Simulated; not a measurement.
SiO2:

```
CELL_PARAMETERS angstrom
-2.47729 2.47729 3.65567
2.47729 -2.47729 3.65567
2.47729 2.47729 -3.65567
ATOMIC_POSITIONS crystal
Si 0.75000 0.25000 0.50000
Si 0.00000 0.00000 0.00000
O 0.87500 0.02821 0.65321
O 0.77821 0.12500 0.15321
O 0.97179 0.62500 0.84679
O 0.37500 0.22179 0.34679
```

The cell comes from a database or a generator and needn't be the stable form of this composition.

- Program: an electronic-structure code
- Task: relaxation of cell and atoms
- Functional: PBE
- Potentials or basis: built-in PAW
- Cutoff: 420 eV (not typed: the program's choice for these potentials)
- k mesh: 8 × 8 × 8
- Occupations: fermi-dirac, width 0.05 eV
- Spin: no spin polarisation

At the start: volume 14.96 Å³/atom.

Task: How do energy, volume and symmetry change on relaxing?

Result: It ends after 8 steps and the volume is 15.52 Å³/atom (+3.8 %); space group I-42d (No. 122, to 0.05 Å).

Step by step:
```tsv
step	energy change (eV)	largest force (eV/Å)	volume (Å³)
1	0.0000	0.2707	89.74
2	-0.0197	0.1370	90.97
3	-0.0244	0.0006	92.33
4	-0.0242	0.0037	92.39
5	-0.0343	0.0036	92.39
6	-0.0334	0.0090	92.80
7	-0.0326	0.0028	93.12
8	-0.0349	0.0028	93.12
```

Final structure:
```cif
data_structure
_symmetry_space_group_name_H-M 'P 1'
_symmetry_Int_Tables_number 1
_cell_length_a 5.1203
_cell_length_b 5.1203
_cell_length_c 5.1203
_cell_angle_alpha 121.213
_cell_angle_beta 121.213
_cell_angle_gamma 87.911
_cell_volume 93.12
loop_
_atom_site_label
_atom_site_type_symbol
_atom_site_fract_x
_atom_site_fract_y
_atom_site_fract_z
_atom_site_occupancy
Si1 Si 0.75000 0.25000 0.50000 1
Si2 Si 0.00000 0.00000 0.00000 1
O1 O 0.87500 0.03251 0.65751 1
O2 O 0.78251 0.12500 0.15751 1
O3 O 0.96749 0.62500 0.84249 1
O4 O 0.37500 0.21749 0.34249 1
```

Caveat: the plane-wave basis is chosen anew once the cell has moved, so the energies of steps on either side of that aren't comparable; the pressure holds a Pulay correction of +0.5 GPa for the finite cutoff.

Run time: the PBE cell relaxation behind this (6 atoms in its input) took 49 s (wall time) on 2 threads of Arm Neoverse V1, with a peak memory of 0.38 GiB. Command: `dft run input.yaml --threads 2 --pin off --max-ram 5632MiB --backend cpu --events-out ev --progress --plain --runs-dir out`. The host was shared, and the program was a development build.
